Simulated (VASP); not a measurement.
# YN (Fm-3m) in VASP: a series of runs

One crystal, YN, is run at these levels: PBE; tasks: dielectric tensor.

Everything below comes from runs of VASP 6.6.1. Logs are shortened: lines on timing, memory, paths and dates and some standing lists are left out, and cuts for length are marked.

**1. The structure**

Symmetry: Fm-3m, No. 225, cubic system. The conventional cell has a = 4.877 Å, b = 4.877 Å, c = 4.877 Å, α = 90.00°, β = 90.00°, γ = 90.00°. Y (site symmetry m-3m) has 6 N at 2.44 Å as nearest neighbours. Around N (site symmetry m-3m) lie 6 Y at 2.44 Å.

**2. Dielectric tensor, PBE**

Contents of INCAR:

```
SYSTEM = YN
PREC = Accurate
ENCUT = 650
EDIFF = 1E-8
ISMEAR = 0
SIGMA = 0.01
LREAL = .False.
LASPH = .True.
NELM = 100
ALGO = Normal
ISIF = 2
LWAVE = .False.
LCHARG = .False.
GGA = PE
LEPSILON = .True.
```

Contents of KPOINTS:

```
regular mesh
0
Gamma
  9 9 9
  0 0 0
```

Contents of POSCAR:

```
YN
1.0
    0.0000000000      2.4385000000      2.4385000000
    2.4385000000      0.0000000000      2.4385000000
    2.4385000000      2.4385000000      0.0000000000
Y N
1 1
Direct
    0.0000000000      0.0000000000      0.0000000000
    0.5000000000      0.5000000000      0.5000000000
```

Potentials or basis: VASP PAW PBE potentials, release 64 (Y_sv, N).

Command:

```console
$ cat potpaw_PBE.64/Y_sv/POTCAR potpaw_PBE.64/N/POTCAR > POTCAR
$ mpirun -np 1 vasp_std > vasp.out
```

OUTCAR:

```text
SYSTEM = YN
   PREC = Accurate
   ENCUT = 650
   EDIFF = 1E-8
   ISMEAR = 0
   LREAL = .False.
   LASPH = .True.
   NELM = 100
   ISIF = 2
   GGA = PE
   LEPSILON = .True.

 Found     35 irreducible k-points:

 Following reciprocal coordinates:
            Coordinates               Weight
  0.000000  0.000000  0.000000      1.000000
  0.111111  0.000000  0.000000      8.000000
  0.222222  0.000000  0.000000      8.000000
  0.333333  0.000000  0.000000      8.000000
  0.444444  0.000000  0.000000      8.000000
  0.111111  0.111111  0.000000      6.000000
   k-points           NKPTS =     35   k-points in BZ     NKDIM =     35   number of bands    NBANDS=     12
   number of dos      NEDOS =    301   number of ions     NIONS =      2
   total plane-waves  NPLWV =  27000
   dimension x,y,z NGX =    30 NGY =   30 NGZ =   30
   dimension x,y,z NGXF=    60 NGYF=   60 NGZF=   60
   ions per type =               1   1
   NGX,Y,Z   is equivalent  to a cutoff of  14.46, 14.46, 14.46 a.u.
   NGXF,Y,Z  is equivalent  to a cutoff of  28.92, 28.92, 28.92 a.u.
 SYSTEM =  YN
   PREC   = accura    normal or accurate (medium, high low for compatibility)
   ISTART =      0    job   : 0-new  1-cont  2-samecut
   ICHARG =      2    charge: 1-file 2-atom 10-const
   ISPIN  =      1    spin polarized calculation?
   LNONCOLLINEAR =      F non collinear calculations
   LSORBIT =      F    spin-orbit coupling
   LASPH  =      T    aspherical Exc in radial PAW
   ENCUT  =  650.0 eV  47.77 Ry    6.91 a.u.   7.17  7.17  7.17*2*pi/ulx,y,z
   NELM   =    100;   NELMIN=  2; NELMDL= -5     # of ELM steps
   EDIFF  = 0.1E-07   stopping-criterion for ELM
   LREAL  =      F    real-space projection
   EDIFFG = 0.1E-06   stopping-criterion for IOM
   NSW    =      0    number of steps for IOM
   IBRION =     -1    ionic relax: 0-MD 1-quasi-New 2-CG
   NFREE  =      0    steps in history (QN), initial steepest desc. (CG)
   ISIF   =      2    stress and relaxation
   ISYM   =      2    0-nonsym 1-usesym 2-fastsym
   POTIM  = 0.5000    time-step for ionic-motion
   TEBEG  =    0.0;   TEEND  =   0.0 temperature during run
   PSTRESS=    0.0 pullay stress
   NELECT =      16.0000    total number of electrons
   NUPDOWN=      -1.0000    fix difference up-down
   EMIN   =  10.00;   EMAX   =-10.00  energy-range for DOS
   EFERMI =   0.00;   METHOD = LEGACY
   ISMEAR =     0;   SIGMA  =   0.01  broadening in eV -4-tet -1-fermi 0-gaus
   EFERMI_NEDOS =   21; number of points for ismear=-14 and -15
   IALGO  =     38    algorithm
   IMIX   =      4    mixing-type and parameters
     AMIX     =   0.40;   BMIX     =  1.00
     AMIX_MAG =   1.60;   BMIX_MAG =  1.00
  volume/ion in A,a.u.               =      14.50        97.85
  Fermi-wavevector in a.u.,A,eV,Ry     =   1.342710  2.537353 24.529520  1.802869
  Thomas-Fermi vector in A             =   2.470842
   LORBIT       =      0    0 simple, 1 ext, 2 COOP (PROOUT), +10 PAW based schemes
   GGA     = PE    functional components
   LHFCALC =     F    Hartree Fock is set to
   AEXX    =    0.0000 exact exchange contribution
   IVDW    =     0    specifies the selected vdW correction
   LEPSILON=     T    determine dielectric tensor
   LRPA    =     F    only Hartree local field effects (RPA)
 non-spin polarized calculation
 Gauss-broadening in eV      SIGMA  =   0.01
  energy-cutoff  :      650.00
  volume of cell :       29.00
 maximum number of plane-waves:      1113
 NGX is ok and might be reduce to    30
   NGX = 15   NGY = 15   NGZ = 15

--------------------------------------- Ionic step        1  -------------------------------------------

 number of electron      16.0000001 magnetization

 E-fermi :   4.2890     XC(G=0): -11.2819

 val. band max:        4.1986578245   @ k =   0.0000   0.0000   0.0000
 cond. band min:       4.4339817293   @ k =   0.4444   0.4444   0.0000
 fundamental gap:      0.2353239048
 Fermi energy:         4.2890106098

 k-point     1 :       0.0000    0.0000    0.0000
  band No.  band energies     occupation
      1     -36.6023      2.00000
      2     -16.2394      2.00000
      3     -16.2394      2.00000
      4     -16.2394      2.00000
      5      -8.7348      2.00000
      6       4.1987      2.00000
      7       4.1987      2.00000
      8       4.1987      2.00000
      9       7.3497      0.00000
     10       7.3497      0.00000
     11       7.3497      0.00000
     12       8.4191      0.00000

 k-point     2 :       0.1111    0.0000    0.0000
  band No.  band energies     occupation
      1     -36.5881      2.00000
      2     -16.3948      2.00000
      3     -16.2495      2.00000
      4     -16.2495      2.00000
      5      -8.5173      2.00000
      6       3.4496      2.00000
      7       3.7862      2.00000
      8       3.7862      2.00000
      9       7.4422      0.00000
     10       7.6520      0.00000
     11       7.6520      0.00000
     12       9.1171      0.00000

 k-point     3 :       0.2222    0.0000    0.0000
  band No.  band energies     occupation
      1     -36.5518      2.00000
      2     -16.7596      2.00000
      3     -16.2750      2.00000
      4     -16.2750      2.00000
      5      -7.9836      2.00000
      6       2.0888      2.00000
      7       3.0049      2.00000
      8       3.0049      2.00000
      9       7.7438      0.00000
     10       8.4440      0.00000
     11       8.4440      0.00000
     12      10.4890      0.00000

 k-point     4 :       0.3333    0.0000    0.0000
  band No.  band energies     occupation
      1     -36.5101      2.00000
      2     -17.1349      2.00000
      3     -16.3037      2.00000
      4     -16.3037      2.00000
      5      -7.3876      2.00000
      6       0.8900      2.00000
      7       2.3409      2.00000
      8       2.3409      2.00000
      9       8.4865      0.00000
     10       9.5324      0.00000
     11       9.5324      0.00000
     12      11.4792      0.00000

 k-point     5 :       0.4444    0.0000    0.0000
  band No.  band energies     occupation
      1     -36.4826      2.00000
      2     -17.3623      2.00000
      3     -16.3222      2.00000
      4     -16.3222      2.00000
      5      -6.9916      2.00000
      6       0.1902      2.00000
      7       1.9790      2.00000
      8       1.9790      2.00000
      9       9.5967      0.00000
     10      10.4635      0.00000
     11      10.4635      0.00000
     12      11.2359      0.00000

 k-point     6 :       0.1111    0.1111    0.0000
  band No.  band energies     occupation
      1     -36.5834      2.00000
      2     -16.3901      2.00000
      3     -16.2790      2.00000
      4     -16.2790      2.00000
      5      -8.4668      2.00000
      6       2.9479      2.00000
      7       3.9722      2.00000
      8       3.9722      2.00000
      9       6.8106      0.00000
     10       8.0923      0.00000
     11       8.0923      0.00000
     12       8.8749      0.00000

 [... further k-points ...]

  FORCE on cell =-STRESS in cart. coord.  units (eV):
  Direction    XX          YY          ZZ          XY          YZ          ZX
  --------------------------------------------------------------------------------------
  -------------------------------------------------------------------------------------
  Total        0.4812322      0.4812322      0.4812322      0.0000000      0.0000000     -0.0000000
  in kB       26.5868561     26.5868561     26.5868561      0.0000000      0.0000000     -0.0000000
  external PRESSURE =      26.5868561 kB  Pullay stress =       0.0000000 kB

 VOLUME and BASIS-vectors are now :
 -----------------------------------------------------------------------------
  energy-cutoff  :      650.00
  volume of cell :       29.00
      direct lattice vectors                 reciprocal lattice vectors
     0.000000000  2.438500000  2.438500000    -0.205044084  0.205044084  0.205044084
     2.438500000  0.000000000  2.438500000     0.205044084 -0.205044084  0.205044084
     2.438500000  2.438500000  0.000000000     0.205044084  0.205044084 -0.205044084

 POSITION                                       TOTAL-FORCE (eV/Angst)
 -----------------------------------------------------------------------------------
      0.00000      0.00000      0.00000        -0.000000      0.000000     -0.000000
      2.43850      2.43850      2.43850         0.000000      0.000000      0.000000
 -----------------------------------------------------------------------------------
    total drift:                                0.000000      0.000000      0.000000

  FREE ENERGIE OF THE ION-ELECTRON SYSTEM (eV)
  ---------------------------------------------------
  free  energy   TOTEN  =       -18.2272242686 eV

  energy  without entropy=      -18.2272242686  energy(sigma->0) =      -18.22722427

 HEAD OF MICROSCOPIC STATIC DIELECTRIC TENSOR (INDEPENDENT PARTICLE, excluding Hartree and local field effects)
 ------------------------------------------------------
          20.442992     0.000000    -0.000000
           0.000000    20.442992     0.000000
          -0.000000     0.000000    20.442992
 ------------------------------------------------------

 Free energy of the ion-electron system (eV)
  ---------------------------------------------------
  ---------------------------------------------------
  free energy    TOTEN  =        -1.60221549 eV

  energy without entropy =       -1.60221549

------------------------ aborting loop because EDIFF is reached ----------------------------------------

--------------------------------------- Ionic step        2  -------------------------------------------

------------------------ aborting loop because EDIFF is reached ----------------------------------------

--------------------------------------- Ionic step        3  -------------------------------------------

 Free energy of the ion-electron system (eV)
  ---------------------------------------------------
  ---------------------------------------------------
  free energy    TOTEN  =        -1.60221510 eV

  energy without entropy =       -1.60221510

------------------------ aborting loop because EDIFF is reached ----------------------------------------

 PIEZOELECTRIC TENSOR FIELD DIRECTION 3  (e Angst)
 -----------------------------------------------------------------------------
     0.00063  0.00000 -0.00000           ( -0.00002  0.00000 -0.00000)
     0.00000  0.00063  0.00000           (  0.00000 -0.00002  0.00000)
    -0.00000  0.00000 -0.00326           ( -0.00000  0.00000  0.00002)

 PIEZOELECTRIC TENSOR FIELD DIRECTION 3  (C/m^2)
 -----------------------------------------------------------------------------
     0.00035  0.00000 -0.00000
     0.00000  0.00035  0.00000
    -0.00000  0.00000 -0.00180

 MACROSCOPIC STATIC DIELECTRIC TENSOR (including local field effects in DFT)
 ------------------------------------------------------
          20.148697     0.000000    -0.000000
          -0.000000    20.148697     0.000000
          -0.000000     0.000000    20.148697
 ------------------------------------------------------

 PIEZOELECTRIC TENSOR (including local field effects)  for field in x, y, z        (e  Angst)
          XX          YY          ZZ          XY          YZ          ZX
  --------------------------------------------------------------------------------
  x     0.00000     0.00000     0.00000     0.00000     0.00000     0.00000
  y     0.00000     0.00000     0.00000     0.00000     0.00000     0.00000
  z     0.00000     0.00000     0.00000     0.00000     0.00000     0.00000

 PIEZOELECTRIC TENSOR (including local field effects)  for field in x, y, z        (C/m^2)
          XX          YY          ZZ          XY          YZ          ZX
  --------------------------------------------------------------------------------
  x     0.00000     0.00000     0.00000     0.00000     0.00000     0.00000
  y     0.00000     0.00000     0.00000     0.00000     0.00000     0.00000
  z     0.00000     0.00000     0.00000     0.00000     0.00000     0.00000

 BORN EFFECTIVE CHARGES (including local field effects) (in |e|, cummulative output)
 ---------------------------------------------------------------------------------
 ion    1
    1     5.40492    -0.00000    -0.00000
    2    -0.00000     5.40492    -0.00000
    3     0.00000     0.00000     5.40492
 ion    2
    1    -5.40492     0.00000     0.00000
    2     0.00000    -5.40492     0.00000
    3    -0.00000    -0.00000    -5.40492
```

Run time: 5.3 min. Hardware: 1 thread of Intel Xeon Platinum 8488C (Sapphire Rapids), shared host; peak memory 0.28 GiB.

These settings aren't checked as converged: the numbers below hold their error.

What came out:

- Band gap on the k mesh: 0.24 eV, indirect (least direct gap 0.64 eV)
- Electronic dielectric tensor (diagonal): 20.15
- Born charges (mean of the diagonal): Y +5.40; N -5.40 e

Caveat: the gap is small at this level, which inflates the dielectric constant; an odd mesh through Γ misses points on the zone boundary, where band edges often lie.

**3. Dielectric tensor, PBE**

INCAR: that of step 2 with these lines changed.

```diff
@@ -2,3 +2,3 @@
 PREC = Accurate
-ENCUT = 650
+ENCUT = 520
 EDIFF = 1E-8
```

Contents of KPOINTS:

```
regular mesh
0
Gamma
  11 11 11
  0 0 0
```

POSCAR is that of step 2.

Potentials or basis: VASP PAW PBE potentials, release 64 (Y_sv, N).

Command:

```console
$ cat potpaw_PBE.64/Y_sv/POTCAR potpaw_PBE.64/N/POTCAR > POTCAR
$ mpirun -np 1 vasp_std > vasp.out
```

OUTCAR:

```text
SYSTEM = YN
   PREC = Accurate
   ENCUT = 520
   EDIFF = 1E-8
   ISMEAR = 0
   LREAL = .False.
   LASPH = .True.
   NELM = 100
   ISIF = 2
   GGA = PE
   LEPSILON = .True.

 Found     56 irreducible k-points:

 Following reciprocal coordinates:
            Coordinates               Weight
  0.000000  0.000000  0.000000      1.000000
  0.090909  0.000000  0.000000      8.000000
  0.181818  0.000000  0.000000      8.000000
  0.272727  0.000000  0.000000      8.000000
  0.363636  0.000000  0.000000      8.000000
  0.454545  0.000000  0.000000      8.000000
[... 230 lines left out ...]
 -----------------------------------------------------------------------------
    -0.00009  0.00000  0.00000
     0.00000 -0.00009  0.00000
     0.00000 -0.00000 -0.00145

 MACROSCOPIC STATIC DIELECTRIC TENSOR (including local field effects in DFT)
 ------------------------------------------------------
          17.206192     0.000000    -0.000000
           0.000000    17.206192     0.000000
          -0.000000     0.000000    17.206192
 ------------------------------------------------------

 PIEZOELECTRIC TENSOR (including local field effects)  for field in x, y, z        (e  Angst)
          XX          YY          ZZ          XY          YZ          ZX
  --------------------------------------------------------------------------------
  x     0.00000     0.00000     0.00000     0.00000     0.00000     0.00000
  y     0.00000     0.00000     0.00000     0.00000     0.00000     0.00000
  z     0.00000     0.00000     0.00000     0.00000     0.00000     0.00000

 PIEZOELECTRIC TENSOR (including local field effects)  for field in x, y, z        (C/m^2)
          XX          YY          ZZ          XY          YZ          ZX
  --------------------------------------------------------------------------------
  x     0.00000     0.00000     0.00000     0.00000     0.00000     0.00000
  y     0.00000     0.00000     0.00000     0.00000     0.00000     0.00000
  z     0.00000     0.00000     0.00000     0.00000     0.00000     0.00000

 BORN EFFECTIVE CHARGES (including local field effects) (in |e|, cummulative output)
 ---------------------------------------------------------------------------------
 ion    1
    1     5.02316    -0.00000    -0.00000
    2     0.00000     5.02316    -0.00000
    3    -0.00000    -0.00000     5.02316
 ion    2
    1    -5.02316     0.00000     0.00000
    2    -0.00000    -5.02316     0.00000
    3     0.00000     0.00000    -5.02316
```

OSZICAR:

```text
N       E                     dE             d eps       ncg     rms          rms(c)
DAV:   1     0.573096771362E+02    0.57310E+02   -0.86372E+03  1344   0.134E+03
[... 13 lines left out ...]
RMM:  10    -0.135978245111E+01    0.62447E-05   -0.23852E-04  7052   0.429E-03    0.876E-04
RMM:  11    -0.135980204076E+01   -0.19590E-04   -0.97320E-05  6901   0.188E-03    0.488E-04
RMM:  12    -0.135980713291E+01   -0.50922E-05   -0.78064E-05  6974   0.867E-04    0.263E-04
RMM:  13    -0.135980729276E+01   -0.15985E-06   -0.27895E-05  6704   0.412E-04    0.130E-04
RMM:  14    -0.135980880464E+01   -0.15119E-05   -0.23549E-05  6494   0.233E-04    0.568E-05
RMM:  15    -0.135980853443E+01    0.27021E-06   -0.83758E-06  4930   0.109E-04    0.219E-05
RMM:  16    -0.135980840722E+01    0.12720E-06   -0.68762E-06  3974   0.762E-05    0.678E-06
```

stdout:

```text
POSCAR found type information on POSCAR Y N
 POSCAR found :  2 types and       2 ions
 scaLAPACK will be used
 LDA part: xc-table for (Slater+PW92), standard interpolation
 POSCAR, INCAR and KPOINTS ok, starting setup
 FFT: planning ... GRIDC
 FFT: planning ... GRID_SOFT
 FFT: planning ... GRID
 WAVECAR not read
 entering main loop
 Linear response reoptimize wavefunctions to high precision
 Linear response G [H, r] |phi>, progress :
  Direction:   1
 Linear response G [H, r] |phi>, progress :
  Direction:   2
 Linear response G [H, r] |phi>, progress :
  Direction:   3
 Linear response to external field (no local field effect), progress :
  Direction:   1
 dielectric tensor                  component  1 :    25.685     5.575     0.314
 Linear response to external field (no local field effect), progress :
  Direction:   2
 dielectric tensor                  component  2 :     5.575    21.115    -0.140
 Linear response to external field (no local field effect), progress :
  Direction:   3
 dielectric tensor                  component  3 :     0.314    -0.140     5.621
 Linear response to external field, progress :
  Direction:   1
 dielectric tensor                  component  1 :    17.206     3.549     0.393
 Linear response to external field, progress :
  Direction:   2
 dielectric tensor                  component  2 :     3.502    17.206     0.209
 Linear response to external field, progress :
  Direction:   3
 dielectric tensor                  component  3 :     0.327     3.384    17.206
 Born effective charges drift removed
```

Run time: 5.8 min. Hardware: 1 thread of Intel Xeon Platinum 8488C (Sapphire Rapids), shared host; peak memory 0.29 GiB.

These settings aren't checked as converged: the numbers below hold their error.

What came out:

* Band gap on the k mesh: 0.22 eV, indirect (least direct gap 0.61 eV)
* Electronic dielectric tensor (diagonal): 17.21
* Born charges (mean of the diagonal): Y +5.02; N -5.02 e

Caveat: the gap is small at this level, which inflates the dielectric constant; an odd mesh through Γ misses points on the zone boundary, where band edges often lie.
